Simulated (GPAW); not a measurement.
Runs of GPAW 26.7.0 on HfB. Symmetry: Fm-3m, No. 225, cubic system. Conventional cell: a = 4.620 Å, b = 4.620 Å, c = 4.620 Å, α = 90.00°, β = 90.00°, γ = 90.00°. Around Hf (site symmetry m-3m) lie 6 B at 2.31 Å. Around B (site symmetry m-3m) lie 6 Hf at 2.31 Å. 

```tsv
task	level	potentials or basis	U	cell	k mesh	cutoff (eV)	smearing	maxiter	k mesh for the DOS	dos width	mesh quality	gap on the mesh (eV)	pressure (GPa)
single point	RPBE	the program's PAW data sets (release 1.2.1) made for this functional, pw	-	atoms moved at random, drawn with an rms of 0.15 Å	10 × 10 × 10	800	gaussian 0.05 eV	150	-	-	not flagged	none	36.7
single point	LDA	the program's PAW data sets (release 1.2.1) made for this functional, pw	-	as given	10 × 10 × 10	800	gaussian 0.1 eV	150	-	-	not flagged	none	(a)
density of states	r2SCAN	GPAW PAW data sets (gpaw-data 1.2.1), pw	-	as given	5 × 5 × 5	680	fermi-dirac 0.01 eV	150	7 × 7 × 7	0.05 eV	coarse	none	32.3
single point	PBEsol	PAW data sets generated in the run's folder for this functional, pw	-	as given	10 × 10 × 10	800	gaussian 0.1 eV	150	-	-	not flagged	none	25.5
single point	PBE+U	GPAW PAW data sets (gpaw-data 1.2.1), pw	Hf d U = 5 eV	as given	8 × 8 × 8	600	fermi-dirac 0.05 eV	80	-	-	not flagged	none	51.5
```

Alike in all rows: no spin polarisation.

Fill in the values left out.

(a) 19.7.

Caveats: some runs use coarse meshes; the pressure on the cell as given is tens of GPa (some runs); so large a pressure means that the cell lies far from this level's equilibrium, or that cutoff or potentials fall short (some runs); the cutoff is short for stress and forces, so pressures can be off by a GPa or more (some runs); forces of over 1 eV/Å show positions far from the minimum, so gaps and moduli don't describe the material at rest (some runs); the PAW data sets were made with another functional, which shifts forces and pressure a little (some runs); U without spin polarisation on a metal has little footing (some runs); the U is typed as a test and isn't derived for this compound (some runs).

A k mesh can miss the band edges, and the runs leave out spin-orbit coupling on Hf.

A gap of «none» marks a metal or a gap under the smearing width.

Cost: 5 timed runs behind this (inputs of 2 atoms) needed 7.5 s to 4 min of wall time each (median 23 s), on one thread of Arm Neoverse V1 or Arm Neoverse V2. Among them: PBE+U single point, 7.5 s; LDA single point, 23 s; PBEsol single point, 28 s; RPBE single point, 4 min. This isn't a like-for-like benchmark. The hosts were shared with other jobs, which can slow a run.
